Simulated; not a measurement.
Theory: DFT PBE, scalar-relativistic, plane waves, PAW. Settings: cutoff 420 eV, Γ-centred meshes spaced at most about 0.3 Å⁻¹, and about 0.25 Å⁻¹ or finer for metals (2π included), Gaussian smearing. No spin polarisation.

All energies are static (0 K, no zero-point motion).

Task: Order these relaxed structures of BiS2 by energy, lowest first, with the energy over the lowest of them.
A.

Space group P4_2/mnm (No. 136). a = 6.295 Å, b = 6.295 Å, c = 4.287 Å, α = 90.00°, β = 90.00°, γ = 90.00°
```tsv
atom	site	symmetry	x	y	z
Bi	2a	m.mm	0.0000	0.0000	0.0000
S	4f	m.2m	0.3082	0.3082	0.0000
```

B.

Space group I4_1/amd:1 (No. 141). a = 6.636 Å, b = 6.636 Å, c = 6.101 Å, α = 90.00°, β = 90.00°, γ = 90.00°
| atom | site | symmetry | x | y | z |
| --- | --- | --- | --- | --- | --- |
| Bi | 4a | -4m2 | 0.0000 | 0.5000 | 0.2500 |
| S | 8d | .2/m. | 0.0000 | 0.2500 | 0.6250 |

C.

Space group I4/mmm (No. 139). a = 5.568 Å, b = 5.568 Å, c = 10.484 Å, α = 90.00°, β = 90.00°, γ = 90.00°
| atom | site | symmetry | x | y | z |
| --- | --- | --- | --- | --- | --- |
| Bi | 4e | 4mm | 0.0000 | 0.0000 | 0.1534 |
| S | 8g | 2mm. | 0.5000 | 0.0000 | 0.4000 |

D.

Space group C2/m (No. 12). a = 15.937 Å, b = 4.085 Å, c = 11.872 Å, α = 90.00°, β = 127.16°, γ = 90.00°
```
atom  site  symmetry       x       y       z
  Bi    4i         m  0.1999  0.5000  0.5966
  Bi    4i         m  0.1102  0.5000  0.8988
   S    4i         m  0.1574  0.5000  0.3458
   S    4i         m  0.2086  0.0000  0.8488
   S    4i         m  0.5789  0.5000  0.0408
   S    4i         m  0.9638  0.0000  0.5497
```

Result: D (0 meV/atom), C (298 meV/atom), A (334 meV/atom), B (691 meV/atom). Forms: D C2/m; C I4/mmm; A rutile type, P4_2/mnm; B I4_1/amd. Counting S atoms around Bi (those within 1.25 times the shortest such distance or 1.15 times the sum of covalent radii): D has Bi 5; C has Bi 4; A has Bi 6; B has Bi 4. D holds S–S pairs (shortest 2.08 Å); C holds S–S pairs (shortest 2.10 Å) (bonds between like non-metal atoms; other contacts aren't counted). Origin: A, B and C, invented; D, reached from a Materials Project cell.

No dispersion correction is applied, so the spacing and binding between layers, chains or molecules are poorly described (C2/m, I4/mmm), and this can change margins and order among such cells. Spin–orbit coupling, which can matter for Bi, is left out. Cells relaxed within their symmetry can be saddle points. Some types were kept out of the candidates beforehand, so the set may lack a known form.
